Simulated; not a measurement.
Input, command and steps of a relaxation.

```yaml
crystal:
  lattice:
    - [0.0, 3.7174317322, 3.7174317322]
    - [3.7174317322, 0.0, 3.7174317322]
    - [3.7983554162, 3.7983554162, -0.080923684]
  atoms:
    - { symbol: Sc, position: [0.5, 0.5, 0.5] }
    - { symbol: Sc, position: [0.75, 0.75, 0.75] }
    - { symbol: Al, position: [0.125, 0.125, 0.125] }
    - { symbol: Al, position: [0.625, 0.125, 0.125] }
    - { symbol: Al, position: [0.125, 0.625, 0.125] }
    - { symbol: Al, position: [0.125, 0.125, 0.625] }
basis:
  ecutwfc: 420
kpoints:
  mp_grid: { grid: [8, 8, 8] }
hamiltonian:
  xc: pbe
scf:
  occupations: { method: gaussian, width: 0.1 }
output:
  forces: true
  stress: true
  eigenvalues: true
relax:
  adjacent_minimum: "off"
  f_tol: 0.008
  max_steps: 40
  cell: { stress_tol: 0.015, fix: [a, b, gamma] }
```

```bash
dft run input.yaml --threads 1 --pin off --max-ram 2560MiB --backend cpu --events-out ev --progress --plain --runs-dir out
```

All numbers below come from an electronic-structure code, DFT PBE, scalar-relativistic, plane waves, PAW.

Of 4 frames 3 are shown, positions in Å and forces in eV/Å; the SCF threshold varies from step to step. Steps run on the plane waves of an earlier cell, with a Pulay correction in the pressure. The basis is chosen afresh for the last frame, the zero of the energies, and at times for earlier ones too; energy and pressure step there, also at an unchanged geometry.

```xyz
6
Lattice="0.0000 3.7174 3.7174 3.7174 0.0000 3.7174 3.7984 3.7984 -0.0809" Properties=species:S:1:pos:R:3:forces:R:3 pbc="T T T" step=1 free_energy_over_end_meV_per_atom=0.11 pressure_GPa=2.75
Sc    3.7579    3.7579    3.6770   -0.0361   -0.0361    0.0361
Sc    5.6368    5.6368    5.5155    0.0361    0.0361   -0.0361
Al    0.9395    0.9395    0.9192    0.0000    0.0000    0.0000
Al    0.9395    2.7982    2.7780    0.0000    0.0000    0.0000
Al    2.7982    0.9395    2.7780    0.0000    0.0000    0.0000
Al    2.8387    2.8387    0.8788    0.0000    0.0000    0.0000
6
Lattice="0.0000 3.7174 3.7174 3.7174 0.0000 3.7174 3.7950 3.7950 -0.0776" Properties=species:S:1:pos:R:3:forces:R:3 pbc="T T T" step=2 free_energy_over_end_meV_per_atom=0.06 pressure_GPa=2.89
Sc    3.7457    3.7457    3.6891    0.0278    0.0278   -0.0278
Sc    5.6448    5.6448    5.5075   -0.0278   -0.0278    0.0278
Al    0.9391    0.9391    0.9197    0.0000    0.0000    0.0000
Al    0.9391    2.7978    2.7784    0.0000    0.0000    0.0000
Al    2.7978    0.9391    2.7784    0.0000    0.0000    0.0000
Al    2.8365    2.8365    0.8809    0.0000    0.0000    0.0000
6
Lattice="0.0000 3.7174 3.7174 3.7174 0.0000 3.7174 3.7970 3.7970 -0.0795" Properties=species:S:1:pos:R:3:forces:R:3 pbc="T T T" step=4 free_energy_over_end_meV_per_atom=0.00 pressure_GPa=2.81
Sc    3.7512    3.7512    3.6836   -0.0006   -0.0006    0.0006
Sc    5.6418    5.6418    5.5105    0.0006    0.0006   -0.0006
Al    0.9393    0.9393    0.9194    0.0000    0.0000    0.0000
Al    0.9393    2.7980    2.7781    0.0000    0.0000    0.0000
Al    2.7980    0.9393    2.7781    0.0000    0.0000    0.0000
Al    2.8378    2.8378    0.8796    0.0000    0.0000    0.0000
```

It took 83 s on 1 thread of Intel(R) Xeon(R) Processor @ 2.50GHz (Skylake/Cascade Lake), with other jobs on the host, peak memory 0.47 GiB.